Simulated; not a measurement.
**Does relaxation matter for the field gradients of Sr₃InRhO₆?**

Start: a Materials Project structure (computed, not necessarily an observed phase), taken as it stands.

Space group R-3c:H (No. 167); a = 9.7392, c = 11.5862 Å, γ = 120.00°.

| site | Wyckoff | site symmetry | x | y | z |
| --- | --- | --- | --- | --- | --- |
| Sr | 18e | .2 | 0.6667 | 0.7021 | 0.5833 |
| In | 6a | 32 | 0.0000 | 0.0000 | 0.2500 |
| Rh | 6b | -3. | 0.0000 | 0.0000 | 0.5000 |
| O | 36f | 1 | 0.4882 | 0.8418 | 0.5520 |

One atom of each set is listed; the run and its k-mesh use a cell of 22 atoms with edges of 6.82, 6.82, 6.82 Å.

Method: Kohn–Sham DFT, PBE, plane waves and PAW, scalar-relativistic, 420 eV cutoff, Γ-centred 3×3×3 k-points, Fermi–Dirac smearing 0.02 eV.

The largest force at the start is 0.16 eV/Å. Relaxing the ions at fixed cell moves them by 0.010 Å at most (atom 2, Sr) and 0.009 Å rms. End positions:

Sr (0.6667, 0.7010, 0.5833)
In (0.0000, 0.0000, 0.2500)
Rh (0.0000, 0.0000, 0.5000)
O (0.4876, 0.8408, 0.5524)

```json
{"site": "Sr", "moved (Å)": "0.010", "first shell before": "8 O at 2.53–2.73 Å", "first shell after": "8 O at 2.54–2.73 Å", "V_zz before (10²¹ V/m²)": "4.09", "η before": "0.06"}
{"site": "In", "moved (Å)": "0.000", "first shell before": "6 O at 2.25 Å", "first shell after": "6 O at 2.25 Å", "V_zz before (10²¹ V/m²)": "-8.61", "η before": "0.00"}
{"site": "Rh", "moved (Å)": "0.000", "first shell before": "6 O at 2.09 Å", "first shell after": "6 O at 2.08 Å", "V_zz before (10²¹ V/m²)": "3.86", "η before": "0.00"}
{"site": "O", "moved (Å)": "0.010", "first shell before": "1 Rh at 2.09 Å, 1 In at 2.25 Å; also 4 Sr at 2.53–2.73 Å", "first shell after": "1 Rh at 2.08 Å, 1 In at 2.25 Å; also 4 Sr at 2.54–2.73 Å", "V_zz before (10²¹ V/m²)": "-6.55", "η before": "0.83"}
```

Task: How do the gradients change?

Result: 

| site | V_zz after | η after | change of V_zz |
| --- | --- | --- | --- |
| Sr | 4.08 | 0.10 | -0.01 |
| In | -8.74 | 0.00 | -0.13 |
| Rh | 3.94 | 0.00 | +0.08 |
| O | -6.47 | 0.83 | +0.08 |

The largest change of V_zz is on In, from -8.61 to -8.74. In per cent, |V_zz| changes by 0 on Sr, +1 on In, +2 on Rh, -1 on O (all sites that start above 0.5).

Without spin–orbit coupling (the program notes it for In, Rh and Sr) the gradients can shift by some per cent, and by up to a factor of two, as the program warns. With these PAW files V_zz is typically within 2 to 3 % of all-electron values, but misses above 10 % occur on Rh.

Of two timed runs behind this (inputs of 22 atoms), the shorter took 15 s of wall time and the longer 38 s, on one thread of Intel Xeon 6975P-C (Granite Rapids). Launch command: `dft run input.yaml --threads 1 --pin off --max-ram 2560MiB --backend cpu --events-out ev --progress --plain --runs-dir out`. The hosts were shared with other jobs. The program was a development build.
